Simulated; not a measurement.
# HfS2 (P-3m1): a series of runs

The runs below take HfS2 through band structure, elastic constants, with PBE, r2SCAN.

Everything below comes from runs of the program. Logs are shortened: lines on timing, memory, paths and dates and some standing lists are left out, and cuts for length are marked.

**The experiment to reproduce.**

“Stress-Tuned Optical Transitions in Layered 1T-MX2 (M=Hf, Zr, Sn; X=S, Se) Crystals”, 2022, pmc:9565717 quotes, for a bulk crystal of HfS2: band gap 1.96 eV (indirect).

From “Stress-Tuned Optical Transitions in Layered 1T-MX2 (M= Hf, Zr, Sn; X= S, Se) Crystals”, 2022, arxiv:2210.12074, for a bulk crystal of HfS2: band gap 1.96 eV (indirect).

The results are compared with them further down.

## 1. Starting point

The structure is trigonal, space group P-3m1 (No. 164). The conventional cell has a = 3.640 Å, b = 3.640 Å, c = 6.056 Å, α = 90.00°, β = 90.00°, γ = 120.00°. Hf (site symmetry -3m) has 6 S at 2.54 Å as nearest neighbours. Around S (site symmetry 3m) lie 3 Hf at 2.54 Å.

The cell is a database's computed one.

## 2. Band structure, PBE

Contents of input.yaml:

```yaml
crystal:
  lattice:
    - [3.63966418, 0.0, 0.0]
    - [-1.81983209, 3.1520416411, 0.0]
    - [0.0, 0.0, 6.05556247]
  atoms:
    - { symbol: Hf, position: [0.0, 0.0, 0.0] }
    - { symbol: S, position: [0.3333333333, 0.6666666667, 0.23604795] }
    - { symbol: S, position: [0.6666666667, 0.3333333333, 0.76395205] }
hamiltonian:
  xc: pbe
  pseudopotentials: { kind: paw }
kpoints:
  mp_grid: { grid: [8, 8, 5] }
  band_path:
    path:
      - [[0.0, 0.0, 0.0], [0.5, 0.0, 0.0], [0.3333333333, 0.3333333333, 0.0], [0.0, 0.0, 0.0], [0.0, 0.0, 0.5], [0.5, 0.0, 0.5], [0.3333333333, 0.3333333333, 0.5], [0.0, 0.0, 0.5]]
      - [[0.5, 0.0, 0.5], [0.5, 0.0, 0.0]]
      - [[0.3333333333, 0.3333333333, 0.0], [0.3333333333, 0.3333333333, 0.5]]
    npoints: 14
scf:
  occupations: { method: fermi_dirac, width: 0.05 }
  n_extra_bands: 7
output:
  forces: true
  stress: true
  eigenvalues: true
  fatbands: false
  write_density: true
  write_potential: true
  elf: true
  volumetric_format: npy
```

Potentials or basis: built-in PAW.

Command:

```
$ dft run input.yaml --threads 2 --pin off --max-ram 5632MiB --backend cpu --events-out ev --progress --plain --runs-dir out
```

Standard output:

```text
Warning: RAYON_NUM_THREADS=2 ignored (pool sized by the plan → 2); use --threads N
scf.n_extra_bands = 7 over 19 filled bands (N_el = 38.0): the run solves 26 bands
Engine: dft, x86_64-unknown-linux-gnu
Pseudopotentials: kind: paw
Pseudopotential: Hf, paw, valence charge 26, recommended cutoff 420 eV (normal), Hf.paw
Pseudopotential: S, paw, valence charge 6, recommended cutoff 420 eV (normal), S.paw
Functional definition: PBE
  parameter kappa = 0.804
  parameter beta = 0.06672455060314922
  exchange = pbe_x(kappa = kappa, mu = beta*pi^2/3)
  correlation = pbe_c(beta = beta)
Crystal: 3 atoms, lattice volume = 69.472 Å³
Basis set: ecut = 420 eV, 1317 PW (Γ), exchange–correlation on 50×50×90 points (8 copies of the dense FFT grid, shifted against one another)
Bands: 26, of which v1, the nominal top of the filled ones, is band 19 counted from 1 (18 counted from 0)
Symmetry: 12 space group operations
Space group: P-3m1 (ITA 164), of the structure as read, at distance tolerance 4.1e-5 Å
k-points: 40 of 320
Non-local potential: Hf, projectors of the file, l = 0: 3, l = 1: 2, l = 2: 2, l = 3: 3
Non-local potential: S, projectors of the file, l = 0: 2, l = 1: 2, l = 2: 2
PAW form: soft (Blöchl's): semilocal exchange-correlation on the pseudo side does not see the compensation charge
PAW one-centre angular grid: Hf, 590 points (default); XC on 64 Gauss nodes
PAW one-centre angular grid: S, 110 points (default); XC on 64 Gauss nodes
Initial density: superposition of atomic densities (neutral atoms: chi_scale 0, normalization atom), corrected by the library's trained network
Initial wavefunctions: pseudopotential atomic-orbital guess
Functional: x = pbe(κ = 0.804, μ = 0.2195149727645171), c = pbe(β = 0.06672455060314922)
SCF iter   1: F=—  HF=-17530.187306 eV  |F-HF|=—  |Δ(HF+E_count)|=         —  Δρ=1.35e-3  dr2=6.06e-4  ethr=1.77e-3  ⟨swp⟩=5.8  Hψ=4554  notcnv=0  defer=1
preconditioner: auto → Resta (q_TF=auto, 2.467 Å⁻¹)  ε∞=4.4  [insulator: Δε(μ)=1.197 eV  Ē_g=13.222 eV  σ=0.050 eV  W_gap=1.00  n_scr=22 (ndim 8)  ℏωp=24.4 eV  f_vac=0.109  D(μ)=0.00/eV (n_scr^D=0)  ε∞_Penn≈4.4]
SCF iter   2: F=—  HF=-17530.186720 eV  |F-HF|=—  |Δ(HF+E_count)|=   5.85e-4  Δρ=8.17e-4  dr2=2.68e-4  ethr=1.59e-6  ⟨swp⟩=2.8  Hψ=2148  notcnv=0  defer=20
SCF iter   3: F=—  HF=-17530.187088 eV  |F-HF|=—  |Δ(HF+E_count)|=   3.67e-4  Δρ=2.38e-4  dr2=1.13e-4  ethr=7.06e-7  ⟨swp⟩=2.0  Hψ=1595  notcnv=0  defer=20
SCF iter   4: F=—  HF=-17530.187057 eV  |F-HF|=—  |Δ(HF+E_count)|=   3.06e-5  Δρ=1.23e-4  dr2=3.00e-5  ethr=2.98e-7  ⟨swp⟩=2.2  Hψ=1364  notcnv=0  defer=20
SCF iter   5: F=—  HF=-17530.187043 eV  |F-HF|=—  |Δ(HF+E_count)|=   1.42e-5  Δρ=8.78e-5  dr2=1.13e-5  ethr=7.91e-8  ⟨swp⟩=2.0  Hψ=1491  notcnv=0  defer=20
SCF iter   6: F=—  HF=-17530.187041 eV  |F-HF|=—  |Δ(HF+E_count)|=   2.17e-6  Δρ=3.10e-5  dr2=1.40e-6  ethr=2.97e-8  ⟨swp⟩=2.1  Hψ=1561  notcnv=0  defer=20
SCF iter   7: F=-17530.187041 eV  HF=-17530.187041 eV  |F-HF|=4.46e-8  |Δ(HF+E_count)|=   7.00e-7  Δρ=5.92e-6  dr2=3.63e-8  ethr=2.63e-10  ⟨swp⟩=11.3  Hψ=7812  notcnv=0
SCF 1 converged in 7 iterations: F = -17530.187041 eV  dr2 = 3.63e-8
NSCF: frozen V_eff on 129 k-points
SCF converged after 7 iterations
Free energy (F): -17530.187041 eV
Harris-Foulkes:  -17530.187041 eV  (|F-HF|=4.46e-8)
Internal energy: -17530.187041 eV  (E = F + TS)
E sigma→0 (E₀):  -17530.187041 eV
Entropy (-TS):   -0.000000 eV (-0.000 meV/atom)
Fermi energy:    9.019740 eV
--- Per-component energies (eV) ---
  E_band       = -229.906675
  E_kinetic    = 634.544131
  E_local      = -8468.090258  (includes V_loc(G=0)·N_el)
  E_nonlocal   = -1186.850727
  E_hartree    = 3908.105796
  E_xc         = -494.159193
  E_vxc        = -440.856591  (∫ρ·V_xc dr)
  E_paw        = -8127.432359  (= ΣΔE_a)
  E_vpaw       = 1415.138786  (= ΣTr[D̂ρ^β])
  E_aug_tail   = 0.000002  (compensation charges beyond the density's cutoff)
  E_ewald      = -3796.304433
  E_smearing   = -0.000000  (= −TS)
  E_closure    = 0.000000  (closes the sum)
  Σ components = -17530.187041   (vs F -17530.187041, Δ=0.00e0)
--- Forces (eV/Å), atoms counted from 1 ---
  atom   1  Hf     0.00000000     0.00000000     0.00000000
  atom   2  S      0.00000000    -0.00000000     0.21615313
  atom   3  S      0.00000000     0.00000000    -0.21615313
  max |Σ_I F_I| component: 3.70e-17 eV/Å
--- Stress (GPa, compression-positive) ---
        1.580523       0.000000       0.000000
        0.000000       1.580523       0.000000
        0.000000       0.000000       2.419752
  P = ⅓ Tr σ = 1.8603 GPa (18.603 kbar)
--- Band table (eV; the first three rows and the last of 40) ---
  k-point 0: bands = ["-53.5234", "-22.2125", "-22.0986", "-22.0986", "-4.5860", "-3.6509", "-3.4814", "-3.4622", "-3.4622", "-3.4546", "-3.4546", "-3.4401", "-2.7397", "3.8715", "5.6558", "5.6558", "8.3617", "8.3850", "8.3850", "10.4402", "10.4402", "11.1243", "13.9358", "13.9961", "13.9961", "14.3042"]
  k-point 1: bands = ["-53.5234", "-22.2125", "-22.0986", "-22.0986", "-4.5372", "-3.6652", "-3.4814", "-3.4622", "-3.4622", "-3.4546", "-3.4546", "-3.4401", "-2.8162", "4.1195", "5.6646", "5.6646", "7.8465", "8.3541", "8.3541", "10.4300", "10.4300", "11.2553", "14.0991", "14.0991", "14.3139", "14.5262"]
  k-point 2: bands = ["-53.5234", "-22.2126", "-22.0986", "-22.0986", "-4.4454", "-3.6991", "-3.4814", "-3.4622", "-3.4622", "-3.4546", "-3.4546", "-3.4401", "-2.9394", "4.6450", "5.6791", "5.6791", "6.9994", "8.3047", "8.3047", "10.4133", "10.4133", "11.3659", "14.2775", "14.2775", "14.5793", "15.5152"]
  k-point 39: bands = ["-53.5165", "-22.2539", "-22.2020", "-22.1710", "-3.5758", "-3.5423", "-3.4704", "-3.4656", "-3.4641", "-3.4602", "-3.4455", "-3.0514", "-2.8452", "4.2768", "4.8782", "5.3373", "6.2535", "6.5710", "6.9023", "10.9259", "11.9226", "12.1505", "14.1359", "15.0886", "16.1849", "16.6529"]
```

Wall time 14 s (2 threads of Intel Xeon at 2.50GHz (Skylake/Cascade Lake), shared host); peak memory 0.43 GiB.

What came out:

| Quantity | Value |
| --- | --- |
| Free energy | -17530.1870 eV |
| Pressure | 1.9 GPa |
| Largest force | 0.216 eV/Å |
| Band gap on the k mesh | 1.20 eV, indirect (least direct gap 1.92 eV) |
| Band gap along the path | 1.18 eV, indirect (least direct gap 1.98 eV) |

Forces on the atoms (eV/Å):
```
Hf   0.000  0.000  0.000
S    0.000  0.000  0.216
S    0.000  0.000 -0.216
```

Levels at the corners of the path, in eV from the valence-band top:
```
point  band 16  band 17  band 18  band 19  band 20  band 21  band 22  band 23
    Γ    -2.77    -0.06    -0.04    -0.04     2.02     2.02     2.70     5.51
    M    -2.45    -2.39    -1.75    -1.24     1.32     4.06     4.07     6.37
    K    -3.46    -2.03    -2.03    -1.63     2.62     3.74     3.74     5.73
    Γ    -2.77    -0.06    -0.04    -0.04     2.02     2.02     2.70     5.51
    A    -2.74    -1.59    -0.13    -0.13     1.99     1.99     2.96     5.89
    L    -2.56    -2.28    -1.06    -0.91     1.18     4.05     4.11     5.85
    H    -3.60    -2.03    -1.76    -1.76     2.78     3.45     3.45     6.22
    A    -2.74    -1.59    -0.13    -0.13     1.99     1.99     2.96     5.89
    L    -2.56    -2.28    -1.06    -0.91     1.18     4.05     4.11     5.85
    M    -2.45    -2.39    -1.75    -1.24     1.32     4.06     4.07     6.37
    K    -3.46    -2.03    -2.03    -1.63     2.62     3.74     3.74     5.73
    H    -3.60    -2.03    -1.76    -1.76     2.78     3.45     3.45     6.22
```

Caveat: spin-orbit coupling is left out, which moves the levels of the heavy elements; this functional lacks dispersion, which binds the layers, so the pressure and a relaxed spacing across them are unreliable.

## 3. Band structure, r2SCAN

Edit input.yaml of step 2 so:

```diff
@@ -10,3 +10,3 @@
 hamiltonian:
-  xc: pbe
+  xc: r2scan
   pseudopotentials: { kind: paw }
@@ -28,5 +28 @@
   fatbands: false
-  write_density: true
-  write_potential: true
-  elf: true
-  volumetric_format: npy
```

Potentials or basis: built-in PAW.

Command:

```
$ dft run input.yaml --threads 2 --pin off --max-ram 5632MiB --backend cpu --events-out ev --progress --plain --runs-dir out
```

Wall time 30 s (2 threads of Intel Xeon at 2.50GHz (Skylake/Cascade Lake), shared host); peak memory 0.56 GiB.

Results (log left out):

```
Free energy             : -17550.1052 eV
Pressure                : 0.7 GPa
Largest force           : 0.071 eV/Å
Band gap on the k mesh  : 1.52 eV, indirect (least direct gap 2.27 eV)
Band gap along the path : 1.50 eV, indirect (least direct gap 2.32 eV)
```

Forces on the atoms (eV/Å):
```
Hf   0.000  0.000  0.000
S    0.000  0.000  0.071
S    0.000  0.000 -0.071
```

Levels at the corners of the path, in eV from the valence-band top:
```csv
point,band 17,band 18,band 19,band 20,band 21,band 22
Γ,-0.06,-0.06,-0.06,2.34,2.34,3.09
M,-2.43,-1.81,-1.31,1.65,4.44,4.49
K,-2.09,-2.09,-1.70,2.98,4.12,4.12
Γ,-0.06,-0.06,-0.06,2.34,2.34,3.09
A,-1.63,-0.15,-0.15,2.31,2.31,3.40
L,-2.33,-1.13,-0.94,1.50,4.43,4.54
H,-2.11,-1.83,-1.83,3.16,3.84,3.84
A,-1.63,-0.15,-0.15,2.31,2.31,3.40
L,-2.33,-1.13,-0.94,1.50,4.43,4.54
M,-2.43,-1.81,-1.31,1.65,4.44,4.49
K,-2.09,-2.09,-1.70,2.98,4.12,4.12
H,-2.11,-1.83,-1.83,3.16,3.84,3.84
```

Caveat: spin-orbit coupling is left out, which moves the levels of the heavy elements; the PAW data sets come from PBE, with cores solved anew for the run's functional, which leaves a small shift of forces and pressure.

[end of part 1 of 2]
